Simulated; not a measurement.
# TiRh: strain energy, fitted

TiRh, Pm-3m, a = 3.071 Å. The structure is a Materials Project entry; whether it is the stable form wasn't checked. The program: PBEsol, PAW, 420 eV, Γ-centred 14×14×14 mesh on 2 atoms, Gaussian smearing 0.10 eV; no spin polarisation. Series: strain along c alone, the other axes held, atoms fixed by symmetry; x is the strain in per cent. y is the free energy over the unstrained cell, V0 = 14.479 Å³/atom.

| x (%) | y (meV/atom) |
| --- | --- |
| -6.0 | ? |
| -4.0 | 12.90 |
| -2.0 | 3.30 |
| 0.0 | 0.00 |
| 2.0 | 2.89 |
| 4.0 | 10.84 |
| 6.0 | 23.77 |

Problem. Fit y = c2 x² + c3 x³ to the other rows, turn c2 into a modulus, and predict the missing energy.

Solution. Least squares on the rows shown. y = 0.74745 x² − 0.014788 x³. In eV per unit strain² c2 is 7.474; this is C33 with relaxed ions (E = ½ C33 V0 ε²): 2 × 7.474 × 160.2 / (14.479) = 165 GPa. At x = -6.0 the fit asked for gives 30.10 meV/atom. The run gave 31.86 meV/atom, so the fit is 1.76 meV/atom too low, 5.5 % of the span of the series, against an rms of 0.12 meV/atom on the fitted rows. The row lies outside the fitted range. With a term in x⁴ added, a fit to the same known rows predicts 30.56 meV/atom, which recovers part of the miss; the known rows don't hold the rest.

Cost: 7 of the runs behind this (PBEsol single point; inputs of 2 atoms) needed 3.5 to 9.6 s of wall time each (median 7 s), on one thread (processor not recorded). The program was a development build.
